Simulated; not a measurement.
# Energy ranking of Rh structures

Computed with DFT PBE, scalar-relativistic, plane waves, PAW. Settings: cutoff 420 eV, Γ-centred meshes no coarser than 0.19 Å⁻¹ for metals and 0.3 Å⁻¹ for insulators (2π included), Gaussian smearing.

Temperature and zero-point effects are left out. Larger cells and other orderings weren't all tried, so the list isn't exhaustive. For metals, differences of a few meV/atom aren't resolved. No run is spin-polarised.

| # | started from | space group | atoms | V (Å³/atom) | ΔE (meV/atom) | gap on mesh (eV) |
| --- | --- | --- | --- | --- | --- | --- |
| 1 | database cell | Fm-3m (No. 225) | 1 | 14.0 | 0 | 0.00 |
| 2 | sites of a reported F cell, changed | R-3m (No. 166) | 4 | 14.1 | 19 | 0.00 |
| 3 | database cell | P6_3/mmc (No. 194) | 4 | 14.1 | 19 | 0.00 |
| 4 | samarium (9R) type | R-3m (No. 166) | 3 | 14.1 | 28 | 0.00 |
| 5 | database cell | P6_3/mmc (No. 194) | 2 | 14.1 | 38 | 0.00 |
| 6 | sites of a reported S cell, changed | R-3c (No. 167) | 6 | 14.5 | 160 | 0.00 |
| 7 | sites of a reported O cell, changed | R-3m (No. 166) | 2 | 14.6 | 175 | 0.00 |
| 8 | sites of a reported Ga cell | Cmcm (No. 63) | 2 | 14.8 | 212 | 0.00 |
| 9 | sites of a reported Hg cell, changed | I4/mmm (No. 139) | 1 | 14.4 | 217 | 0.00 |
| 10 | omega type | P6/mmm (No. 191) | 3 | 14.4 | 227 | 0.00 |
| 11 | black phosphorus type, changed | Fmmm (No. 69) | 2 | 14.8 | 298 | 0.00 |
| 12 | beta-tungsten (A15) type | Pm-3n (No. 223) | 8 | 14.5 | 302 | 0.00 |
| 13 | sites of a reported C cell, changed | I4/mmm (No. 139) | 2 | 15.5 | 349 | 0.00 |
| 14 | bcc type | Im-3m (No. 229) | 1 | 14.5 | 355 | 0.00 |
| 15 | simple hexagonal type | P6/mmm (No. 191) | 1 | 15.3 | 495 | 0.00 |
| 16 | beta-tin type | I4_1/amd (No. 141) | 2 | 15.6 | 547 | 0.00 |
| 17 | sites of a reported K cell, changed | P4/mmm (No. 123) | 5 | 16.5 | 612 | 0.00 |
| 18 | sites of a reported C cell, changed | P6_3/mmc (No. 194) | 4 | 16.5 | 629 | 0.00 |
| 19 | a random cell | Pm-3n (No. 223) | 6 | 16.9 | 784 | 0.00 |
| 20 | simple cubic type | Pm-3m (No. 221) | 1 | 16.3 | 796 | 0.00 |
| 21 | alpha-boron type | R-3m (No. 166) | 12 | 19.5 | 861 | 0.00 |
| 22 | sites of a reported C cell | P6_3/mmc (No. 194) | 8 | 20.9 | 1111 | 0.00 |
| 23 | diamond type | Fd-3m (No. 227) | 2 | 20.9 | 1111 | 0.00 |

The lowest structure: Space group Fm-3m (No. 225), cubic, a = 3.830 Å. Rh is coordinated by 12 Rh at 2.71 Å.

```
Rh
1.0
     0.00000    1.91488    1.91488
     1.91488    0.00000    1.91488
     1.91488    1.91488    0.00000
Rh
1
Direct
  0.00000 0.00000 0.00000
```

The second: Space group R-3m (No. 166), trigonal, a = 2.712 Å, c = 26.506 Å. Around Rh on Wyckoff site c (2 atoms of the primitive cell) lie 12 Rh at 2.70–2.72 Å; Rh on Wyckoff site c (2 atoms of the primitive cell) has 12 Rh at 2.70–2.71 Å.

Time and hardware: 45 of the runs behind this (PBE cell relaxation) took 2.2 s to 4.7 min of wall time each (median 38 s), on 1 to 8 threads of various AMD EPYC, Arm Neoverse and Intel Xeon processors (where recorded). Some hosts were shared with other jobs. The program was a development build.
